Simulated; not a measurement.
# WN2: a line through a two-coordinate scan

Aim: follow the energy of WN₂ (R-3m, No. 166; 3 atoms in the cell) along one coordinate, c/a of the conventional cell, with the other held at volume per atom = 10.40 Å³.

Computed with an electronic-structure code (DFT PBEsol+D3(BJ), scalar-relativistic, plane waves, PAW, unless a step's input says otherwise).

1 further run of the same task is left out (set aside as unsound or not needed).

## Step 1: Starting point

The structure is trigonal, space group R-3m (No. 166). The conventional cell has a = 2.983 Å, b = 2.983 Å, c = 13.801 Å, α = 90.00°, β = 90.00°, γ = 120.00°. Around W (site symmetry -3m) lie 6 N at 2.01 Å. N (site symmetry 3m) is surrounded by 3 W at 2.01 Å.

As a file:

```
CELL_PARAMETERS angstrom
1.49135 0.86103 4.60024
-1.49135 0.86103 4.60024
0.00000 -1.72207 4.60024
ATOMIC_POSITIONS crystal
W 0.00000 0.00000 0.00000
N 0.25819 0.25819 0.25819
N 0.74181 0.74181 0.74181
```

It is the result of an earlier relaxation at this level (volume 11.81 Å³/atom; gap on the mesh: none (metal)).

## Step 2: Plan of the line

The energy is mapped over volume and the cell's shape.

The axes are (1) volume per atom: 5 values from 10.40 to 13.23 Å³; (2) c/a of the conventional cell: 5 values from 3.857 to 5.550.

Nothing else is relaxed (fractional coordinates fixed). Energies count from the relaxed crystal. Points are written as (first, second).

## Step 3: The run at (10.40 Å³, 3.857)

Input file input.yaml:

```yaml
crystal:
  lattice:
    - [1.5185287265, 0.876722969, 3.9047447674]
    - [-1.5185287265, 0.876722969, 3.9047447674]
    - [0.0, -1.7534459381, 3.9047447674]
  atoms:
    - { symbol: W, position: [0.0, 0.0, 0.0] }
    - { symbol: "N", position: [0.2581856177, 0.2581856177, 0.2581856177] }
    - { symbol: "N", position: [0.7418143823, 0.7418143823, 0.7418143823] }
basis:
  ecutwfc: 520.0
kpoints:
  mp_grid: { grid: [18, 18, 18] }
hamiltonian:
  xc: pbesol
  dispersion: d3bj
scf:
  occupations: { method: gaussian, width: 0.15 }
output:
  forces: true
  stress: true
  eigenvalues: true
```

The run is started by

```bash
$ dft run input.yaml --threads 1 --pin off --max-ram 2048MiB --backend cpu --events-out ev --progress --plain --runs-dir out
```

Log (excerpt; [...] marks lines left out):

```text
Warning: RAYON_NUM_THREADS=1 ignored (pool sized by the plan → 1); use --threads N
[...]
Pseudopotentials: kind: paw
Pseudopotential: W, paw, valence charge 14, recommended cutoff 420 eV (normal), W.paw
Pseudopotential: N, paw, valence charge 5, recommended cutoff 420 eV (normal), N.paw
Functional definition: PBEsol
[...]
Crystal: 3 atoms, lattice volume = 31.191 Å³
Basis set: ecut = 520 eV, 831 PW (Γ), exchange–correlation on 64×64×64 points (8 copies of the dense FFT grid, shifted against one another)
Bands: 16, of which v1, the nominal top of the filled ones, is band 12 counted from 1 (11 counted from 0)
Symmetry: 12 space group operations
Space group: R-3m (ITA 166), of the structure as read, at distance tolerance 3.1e-5 Å
k-points: 580 of 5832
[...]
SCF iter   1: F=—  HF=-11013.613255 eV  |F-HF|=—  |Δ(HF+E_count)|=         —  Δρ=1.71e-2  dr2=6.22e-2  ethr=1.77e-3  ⟨swp⟩=5.7  Hψ=50424  notcnv=0
[...]
SCF iter   7: F=-11013.596536 eV  HF=-11013.596536 eV  |F-HF|=3.76e-9  |Δ(HF+E_count)|=   8.75e-8  Δρ=6.10e-6  dr2=3.27e-9  ethr=4.17e-10  ⟨swp⟩=6.1  Hψ=41203  notcnv=0
[...]
SCF converged after 7 iterations
Free energy (F): -11013.596536 eV
[...]
E sigma→0 (E₀):  -11013.593336 eV
Entropy (-TS):   -0.006399 eV (-2.133 meV/atom)
Fermi energy:    14.942843 eV
[...]
--- Forces (eV/Å), atoms counted from 1 ---
  atom   1  W      0.00000000     0.00000000    -0.00000000
  atom   2  N      0.00000000     0.00000000    -2.65535496
  atom   3  N      0.00000000    -0.00000000     2.65535496
[...]
--- Stress (GPa, compression-positive) ---
       21.330169       0.000000       0.000000
        0.000000      21.330169      -0.000000
        0.000000      -0.000000      33.342067
  P = ⅓ Tr σ = 25.3341 GPa (253.341 kbar)
--- Band table (eV; the first three rows and the last of 580) ---
  k-point 0: bands = ["-60.3141", "-24.5432", "-24.4329", "-24.4329", "-2.7205", "2.7095", "7.3255", "7.4856", "7.4856", "14.4714", "14.4714", "14.7499", "14.7499", "14.8819", "19.6511", "23.7406"]
[...]
```

Wall time 10 s (1 thread of Intel Xeon 6975P-C (Granite Rapids), shared host); peak memory 0.66 GiB.

On the map this point reads 169 meV/atom.

## Step 4: The run at (10.40 Å³, 4.224)

Edit input.yaml of step 3 so:

```diff
@@ -2,5 +2,5 @@
   lattice:
-    - [1.5185287265, 0.876722969, 3.9047447674]
-    - [-1.5185287265, 0.876722969, 3.9047447674]
-    - [0.0, -1.7534459381, 3.9047447674]
+    - [1.4731655017, 0.850532499, 4.1489251081]
+    - [-1.4731655017, 0.850532499, 4.1489251081]
+    - [0.0, -1.701064998, 4.1489251081]
   atoms:
```

The run is started by

```bash
$ dft run input.yaml --threads 1 --pin off --max-ram 2048MiB --backend cpu --events-out ev --progress --plain --runs-dir out
```

Log (excerpt; [...] marks lines left out):

```text
Warning: RAYON_NUM_THREADS=1 ignored (pool sized by the plan → 1); use --threads N
[...]
[... 4 set-up lines as earlier in the session ...]
[...]
Crystal: 3 atoms, lattice volume = 31.191 Å³
Basis set: ecut = 520 eV, 843 PW (Γ), FFT grids on a1−a3, a2−a3, a3, exchange–correlation on 48×48×72 points (8 copies of the dense FFT grid, shifted against one another)
Bands: 16, of which v1, the nominal top of the filled ones, is band 12 counted from 1 (11 counted from 0)
[... 2 set-up lines as earlier in the session ...]
k-points: 580 of 5832
[...]
SCF iter   1: F=—  HF=-11013.683357 eV  |F-HF|=—  |Δ(HF+E_count)|=         —  Δρ=1.92e-2  dr2=7.53e-2  ethr=1.77e-3  ⟨swp⟩=6.0  Hψ=51242  notcnv=0
[...]
SCF iter   7: F=-11013.663349 eV  HF=-11013.663349 eV  |F-HF|=1.69e-8  |Δ(HF+E_count)|=   2.72e-8  Δρ=8.17e-6  dr2=2.14e-8  ethr=4.17e-10  ⟨swp⟩=7.7  Hψ=48890  notcnv=0
[...]
SCF converged after 7 iterations
Free energy (F): -11013.663349 eV
[...]
E sigma→0 (E₀):  -11013.662361 eV
Entropy (-TS):   -0.001976 eV (-0.659 meV/atom)
Fermi energy:    14.772040 eV
[...]
--- Forces (eV/Å), atoms counted from 1 ---
  atom   1  W      0.00000000     0.00000000    -0.00000000
  atom   2  N     -0.00000000    -0.00000000    -2.93345112
  atom   3  N      0.00000000     0.00000000     2.93345112
[...]
--- Stress (GPa, compression-positive) ---
       37.829280      -0.000000       0.000000
       -0.000000      37.829280       0.000000
        0.000000       0.000000      35.627010
  P = ⅓ Tr σ = 37.0952 GPa (370.952 kbar)
--- Band table (eV; the first three rows and the last of 580) ---
  k-point 0: bands = ["-60.3972", "-24.6937", "-24.4805", "-24.4805", "-2.9483", "2.2295", "7.0207", "7.4277", "7.4277", "14.2823", "14.2823", "14.4777", "14.6824", "14.6824", "19.2487", "23.5422"]
[...]
```

Run time: 9.6 s. Hardware: 1 thread of Intel Xeon 6975P-C (Granite Rapids), shared host; peak memory 0.62 GiB.

That is 147 meV/atom from the zero.

## Step 5: Point (10.40 Å³, 4.627)

Edit input.yaml of step 4 so:

```diff
@@ -2,5 +2,5 @@
   lattice:
-    - [1.4731655017, 0.850532499, 4.1489251081]
-    - [-1.4731655017, 0.850532499, 4.1489251081]
-    - [0.0, -1.701064998, 4.1489251081]
+    - [1.4291563364, 0.8251237955, 4.4083817652]
+    - [-1.4291563364, 0.8251237955, 4.4083817652]
+    - [0.0, -1.6502475911, 4.4083817652]
   atoms:
```

The run is started by

```bash
$ dft run input.yaml --threads 1 --pin off --max-ram 2048MiB --backend cpu --events-out ev --progress --plain --runs-dir out
```

Log (excerpt; [...] marks lines left out):

```text
Warning: RAYON_NUM_THREADS=1 ignored (pool sized by the plan → 1); use --threads N
[...]
[... 4 set-up lines as earlier in the session ...]
[...]
Crystal: 3 atoms, lattice volume = 31.191 Å³
Basis set: ecut = 520 eV, 845 PW (Γ), FFT grids on a1−a3, a2−a3, a3, exchange–correlation on 48×48×72 points (8 copies of the dense FFT grid, shifted against one another)
Bands: 16, of which v1, the nominal top of the filled ones, is band 12 counted from 1 (11 counted from 0)
[... 2 set-up lines as earlier in the session ...]
k-points: 580 of 5832
[...]
SCF iter   1: F=—  HF=-11013.543113 eV  |F-HF|=—  |Δ(HF+E_count)|=         —  Δρ=2.11e-2  dr2=9.85e-2  ethr=1.77e-3  ⟨swp⟩=6.0  Hψ=52095  notcnv=0
[...]
SCF iter   7: F=-11013.516839 eV  HF=-11013.516839 eV  |F-HF|=1.30e-8  |Δ(HF+E_count)|=   9.05e-9  Δρ=7.37e-6  dr2=1.80e-8  ethr=4.17e-10  ⟨swp⟩=8.0  Hψ=50443  notcnv=0
[...]
SCF converged after 7 iterations
Free energy (F): -11013.516839 eV
[...]
E sigma→0 (E₀):  -11013.516437 eV
Entropy (-TS):   -0.000803 eV (-0.268 meV/atom)
Fermi energy:    14.571964 eV
[...]
--- Forces (eV/Å), atoms counted from 1 ---
  atom   1  W     -0.00000000    -0.00000000     0.00000000
  atom   2  N      0.00000000     0.00000000    -2.98231584
  atom   3  N      0.00000000    -0.00000000     2.98231584
[...]
--- Stress (GPa, compression-positive) ---
       57.383166       0.000000       0.000000
       -0.000000      57.383166       0.000000
        0.000000       0.000000      33.926176
  P = ⅓ Tr σ = 49.5642 GPa (495.642 kbar)
--- Band table (eV; the first three rows and the last of 580) ---
  k-point 0: bands = ["-60.4396", "-24.8138", "-24.4647", "-24.4647", "-3.1758", "1.7336", "6.6934", "7.4665", "7.4665", "13.9826", "14.1376", "14.1376", "14.6442", "14.6442", "18.6175", "23.4453"]
[...]
```

It took 9.6 s on 1 thread of Intel Xeon 6975P-C (Granite Rapids), shared host; peak memory 0.64 GiB.

On the map this point reads 196 meV/atom.

## Step 6: Point (10.40 Å³, 5.068)

Edit input.yaml of step 5 so:

```diff
@@ -2,5 +2,5 @@
   lattice:
-    - [1.4291563364, 0.8251237955, 4.4083817652]
-    - [-1.4291563364, 0.8251237955, 4.4083817652]
-    - [0.0, -1.6502475911, 4.4083817652]
+    - [1.3864568116, 0.8004712134, 4.6840981228]
+    - [-1.3864568116, 0.8004712134, 4.6840981228]
+    - [0.0, -1.6009424268, 4.6840981228]
   atoms:
```

The run is started by

```bash
$ dft run input.yaml --threads 1 --pin off --max-ram 2048MiB --backend cpu --events-out ev --progress --plain --runs-dir out
```

Log (excerpt; [...] marks lines left out):

```text
Warning: RAYON_NUM_THREADS=1 ignored (pool sized by the plan → 1); use --threads N
[...]
[... 4 set-up lines as earlier in the session ...]
[...]
Crystal: 3 atoms, lattice volume = 31.191 Å³
Basis set: ecut = 520 eV, 845 PW (Γ), FFT grids on a1−a3, a2−a3, a3, exchange–correlation on 48×48×80 points (8 copies of the dense FFT grid, shifted against one another)
Bands: 16, of which v1, the nominal top of the filled ones, is band 12 counted from 1 (11 counted from 0)
[... 2 set-up lines as earlier in the session ...]
k-points: 580 of 5832
[...]
SCF iter   1: F=—  HF=-11013.123355 eV  |F-HF|=—  |Δ(HF+E_count)|=         —  Δρ=2.17e-2  dr2=1.09e-1  ethr=1.77e-3  ⟨swp⟩=6.1  Hψ=52995  notcnv=0
[...]
SCF iter   7: F=-11013.092781 eV  HF=-11013.092781 eV  |F-HF|=1.48e-8  |Δ(HF+E_count)|=   8.62e-8  Δρ=1.24e-5  dr2=2.40e-8  ethr=4.17e-10  ⟨swp⟩=6.6  Hψ=57121  notcnv=0
[...]
SCF converged after 7 iterations
Free energy (F): -11013.092781 eV
[...]
E sigma→0 (E₀):  -11013.092751 eV
Entropy (-TS):   -0.000060 eV (-0.020 meV/atom)
Fermi energy:    14.408429 eV
[...]
--- Forces (eV/Å), atoms counted from 1 ---
  atom   1  W     -0.00000000     0.00000000     0.00000000
  atom   2  N     -0.00000000     0.00000000    -2.77339416
  atom   3  N      0.00000000    -0.00000000     2.77339416
[...]
--- Stress (GPa, compression-positive) ---
       78.834639       0.000000       0.000000
        0.000000      78.834639       0.000000
        0.000000       0.000000      29.881472
  P = ⅓ Tr σ = 62.5169 GPa (625.169 kbar)
--- Band table (eV; the first three rows and the last of 580) ---
  k-point 0: bands = ["-60.4529", "-24.9189", "-24.3816", "-24.3816", "-3.3827", "1.2514", "6.3462", "7.6332", "7.6332", "13.4473", "14.0772", "14.0772", "14.6504", "14.6504", "17.7162", "23.3053"]
[...]
```

It took 10 s on 1 thread of Intel Xeon 6975P-C (Granite Rapids), shared host; peak memory 0.63 GiB.

Energy on the map's scale: 337 meV/atom.

## Step 7: The run at (10.40 Å³, 5.550)

Edit input.yaml of step 6 so:

```diff
@@ -2,5 +2,5 @@
   lattice:
-    - [1.3864568116, 0.8004712134, 4.6840981228]
-    - [-1.3864568116, 0.8004712134, 4.6840981228]
-    - [0.0, -1.6009424268, 4.6840981228]
+    - [1.345040054, 0.7765592372, 4.9770068772]
+    - [-1.345040054, 0.7765592372, 4.9770068772]
+    - [0.0, -1.5531184745, 4.9770068772]
   atoms:
```

The run is started by

```bash
$ dft run input.yaml --threads 1 --pin off --max-ram 2048MiB --backend cpu --events-out ev --progress --plain --runs-dir out
```

Log (excerpt; [...] marks lines left out):

```text
Warning: RAYON_NUM_THREADS=1 ignored (pool sized by the plan → 1); use --threads N
[...]
[... 4 set-up lines as earlier in the session ...]
[...]
Crystal: 3 atoms, lattice volume = 31.191 Å³
Basis set: ecut = 520 eV, 799 PW (Γ), FFT grids on a1−a3, a2−a3, a3, exchange–correlation on 48×48×80 points (8 copies of the dense FFT grid, shifted against one another)
Bands: 16, of which v1, the nominal top of the filled ones, is band 12 counted from 1 (11 counted from 0)
[... 2 set-up lines as earlier in the session ...]
k-points: 580 of 5832
[...]
SCF iter   1: F=—  HF=-11012.381698 eV  |F-HF|=—  |Δ(HF+E_count)|=         —  Δρ=2.14e-2  dr2=1.12e-1  ethr=1.77e-3  ⟨swp⟩=6.2  Hψ=54237  notcnv=0
[...]
SCF iter   7: F=-11012.349091 eV  HF=-11012.349091 eV  |F-HF|=3.82e-8  |Δ(HF+E_count)|=   4.17e-7  Δρ=1.45e-5  dr2=7.30e-8  ethr=4.17e-10  ⟨swp⟩=7.0  Hψ=60494  notcnv=0
[...]
SCF converged after 7 iterations
Free energy (F): -11012.349091 eV
[...]
E sigma→0 (E₀):  -11012.348582 eV
Entropy (-TS):   -0.001017 eV (-0.339 meV/atom)
Fermi energy:    14.163319 eV
[...]
--- Forces (eV/Å), atoms counted from 1 ---
  atom   1  W      0.00000000    -0.00000000     0.00000000
  atom   2  N      0.00000000     0.00000000    -2.34584005
  atom   3  N      0.00000000    -0.00000000     2.34584005
[...]
--- Stress (GPa, compression-positive) ---
      101.312060      -0.000000       0.000000
        0.000000     101.312060       0.000000
        0.000000       0.000000      24.060333
  P = ⅓ Tr σ = 75.5615 GPa (755.615 kbar)
--- Band table (eV; the first three rows and the last of 580) ---
  k-point 0: bands = ["-60.4422", "-25.0078", "-24.2251", "-24.2251", "-3.5620", "0.7897", "5.9892", "7.9440", "7.9440", "12.9154", "14.1262", "14.1262", "14.7180", "14.7180", "16.6181", "22.7626"]
[...]
```

Wall time 9.9 s (1 thread of Intel Xeon 6975P-C (Granite Rapids), shared host); peak memory 0.64 GiB.

Energy on the map's scale: 585 meV/atom.

## Step 8: The line in numbers

```
c/a of the conventional cell  step  energy (meV/atom)  slope (meV/atom per unit)  pressure (GPa)  band gap on the k-mesh (eV)  largest force on an atom (eV/Å)
                       3.857     3                169                       −135            25.3                         0.00                             2.65
                       4.224     4                147                         23            37.1                         0.00                             2.93
                       4.627     5                196                        219            49.6                         0.17                             2.98
                       5.068     6                337                        418            62.5                         0.48                             2.77
                       5.550     7                585                        602            75.6                         0.06                             2.35
```

Energies count from the relaxed crystal. Slopes come from the forces (and the stress, where the cell changes), not from differences of energies.

In words: The lowest point of the line is at 4.224, 147 meV/atom from the zero. Energies and slopes round the minimum, fitted together, put the minimum at 4.1785, with a curvature of about 480 meV/atom per (unit)². The highest point computed, at 5.550, lies 438 meV/atom above the lowest. The gap on the mesh reads zero on part of the line; semilocal functionals close small gaps early. This is one cut through a surface in two coordinates; the map's lowest point lies off it. The gap on the mesh closes on part of the grid. Spin-orbit coupling is left out, which matters for the bands of W.
